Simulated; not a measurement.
A crystal relaxed with r2SCAN in a PAW code has space group Amm2 (No. 38) and a = 3.963 Å, b = 5.716 Å, c = 5.748 Å.

| atom | site | x | y | z |
| --- | --- | --- | --- | --- |
| Ba | 2a | 0.0000 | 0.5000 | 0.5050 |
| Xx | 2b | 0.5000 | 0.5000 | 0.0206 |
| O | 4e | 0.5000 | 0.7430 | 0.2338 |
| O | 2a | 0.0000 | 0.5000 | 0.9868 |

r2SCAN gives an indirect gap of 2.66 eV, from T to Γ; the least direct gap is 3.10 eV at Γ. The HSE06 gap is indirect, 3.74 eV (T to Γ), below the direct gap of 4.19 eV at Γ. Meshes: r2SCAN 6×6×6, HSE06 4×4×4. r2SCAN's ε∞ is 5.6, 5.4 and 4.9 along x, y and z.

Problem. Which element is Xx?
A. Ti
B. Hf
C. Sn
D. Zr

Solution. A. Xx is Ti: BaTiO₃ (Amm2) from a database structure. Around Ba lie 12 O at 2.77–2.98 Å; around Ti lie 6 O at 1.85–2.21 Å; around O lie 2 Ti at 1.85–2.21 Å and 4 Ba at 2.80–2.88 Å; around O lie 2 Ti at 1.99 Å and 4 Ba at 2.77–2.98 Å.

The values are computed, spin-unpolarised, and not measurements.

The runs are scalar-relativistic, without spin-orbit coupling.

The meshes of the hybrids are coarse, so their gaps aren't converged to the digits shown.

Timing: 7 timed runs behind this (inputs of 5 atoms) needed 6.3 s to 1.7 min of wall time each (median 43 s), on 4 threads of Arm Neoverse V1. Among them: r2SCAN single point, 7.4 s; r2SCAN relaxation, 43 s; HSE06 single point, 57 s. The times give a sense of scale, and aren't a controlled comparison. The hosts were shared with other jobs. The program was a development build.
